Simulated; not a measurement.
Crystal: CaSi2.

```
Ca Si
1.0
     3.85000    0.00000    0.00000
    -1.92500    3.33420    0.00000
     0.00000    0.00000    5.20000
Ca Si
1 2
Direct
  0.00000 0.00000 0.00000
  0.66667 0.33333 0.60000
  0.33333 0.66667 0.40000
```

Measurements of this composition are mostly on another form, of space group No. 166.

Base run:

- Program: an electronic-structure code
- Functional: LDA
- Potentials or basis: built-in PAW
- Cutoff: 420 eV (not typed: the program's choice for these potentials)
- k mesh: 8 × 8 × 5
- Occupations: gaussian, width 0.05 eV
- Spin: no spin polarisation

Its results: band gap on the k mesh none (metal or under the smearing width); pressure -4.8 GPa; largest force 0.837 eV/Å.

Question: The run is repeated on the same cell with these changes: functional from LDA to PBE; occupations from gaussian, width 0.05 eV to gaussian, width 0.1 eV. What comes out?

Answer: Band gap on the k mesh none (metal or under the smearing width); pressure -1.2 GPa; largest force 0.854 eV/Å.

Caveats: the PAW data sets come from PBE, with cores solved anew for the run's functional, which leaves a small shift of forces and pressure (some runs).

Wall-clock times with 3 atoms in the input: LDA single point, 0.64 s; PBE single point, 0.8 s. They ran on 2 threads of Intel Xeon 6975P-C (Granite Rapids). This isn't a like-for-like benchmark. The hosts were shared, and the program was a development build.
